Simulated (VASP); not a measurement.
Cs3Bi2Br9:

```
Cs Bi Br
1.0
     7.97200    0.00000    0.00000
    -3.98600    6.90395    0.00000
     0.00000    0.00000    9.86700
Cs Bi Br
3 2 9
Direct
  0.66667 0.33333 0.66690
  0.33333 0.66667 0.33310
  0.00000 0.00000 0.00000
  0.66667 0.33333 0.19180
  0.33333 0.66667 0.80820
  0.50000 0.50000 0.00000
  0.50000 0.00000 0.00000
  0.00000 0.50000 0.00000
  0.33530 0.16765 0.33940
  0.83235 0.16765 0.33940
  0.83235 0.66470 0.33940
  0.16765 0.33530 0.66060
  0.16765 0.83235 0.66060
  0.66470 0.83235 0.66060
```

```yaml
Program: VASP 6.6.1
Task: relaxation of cell and atoms
Functional: PBE
Potentials_or_basis: VASP PAW PBE potentials, release 64 (Cs_sv, Bi_d, Br)
Cutoff: 600 eV
k_mesh: 6 × 6 × 3
Occupations: gaussian, width 0.03 eV
Spin: no spin polarisation
```

At the start: pressure 1.5 GPa; volume 38.79 Å³/atom.

Problem. Where does the relaxation end?

Solution. Over 17 steps the energy falls by 11.8 meV/atom and the volume is 42.20 Å³/atom (+8.8 %); space group P-3m1 (No. 164, to 0.05 Å).

Step by step:
```tsv
step	energy change (eV)	largest force (eV/Å)	pressure (GPa)	volume (Å³)
1	0.0000	0.3407	1.47	543.06
2	-0.1245	0.2332	-0.05	571.44
3	-0.1268	0.1718	0.11	567.94
4	-0.1369	0.1280	0.07	571.43
5	-0.1449	0.1554	0.00	578.38
6	-0.1492	0.1346	0.01	579.63
7	-0.1585	0.0746	0.02	583.39
8	-0.1613	0.0484	0.05	590.94
9	-0.1626	0.0233	0.04	588.18
10	-0.1627	0.0409	-0.08	591.77
11	-0.1630	0.0216	-0.02	590.04
12	-0.1636	0.0219	-0.02	590.67
13	-0.1636	0.0323	-0.01	590.81
14	-0.1641	0.0135	0.00	590.36
15	-0.1644	0.0161	0.01	589.66
16	-0.1648	0.0115	-0.01	590.24
17	-0.1649	0.0088	-0.02	590.82
```

Final structure:
```
Cs Bi Br
1.0
     8.21161    0.00000    0.00000
    -4.10581    7.11146    0.00000
     0.00000    0.00000   10.11737
Cs Bi Br
3 2 9
Direct
  0.66667 0.33333 0.66249
  0.33333 0.66667 0.33751
  0.00000 0.00000 0.00000
  0.66667 0.33333 0.18543
  0.33333 0.66667 0.81457
  0.50000 0.50000 0.00000
  0.50000 0.00000 0.00000
  0.00000 0.50000 0.00000
  0.33994 0.16997 0.33318
  0.83003 0.16997 0.33318
  0.83003 0.66006 0.33318
  0.16997 0.33994 0.66682
  0.16997 0.83003 0.66682
  0.66006 0.83003 0.66682
```

Time and hardware: the PBE cell relaxation behind this (14 atoms in its input) took 42 min of wall time on 4 MPI ranks of Intel Xeon Platinum 8488C (Sapphire Rapids). Command: `mpirun -np 4 vasp_std > vasp.out`. The host was shared with other jobs.
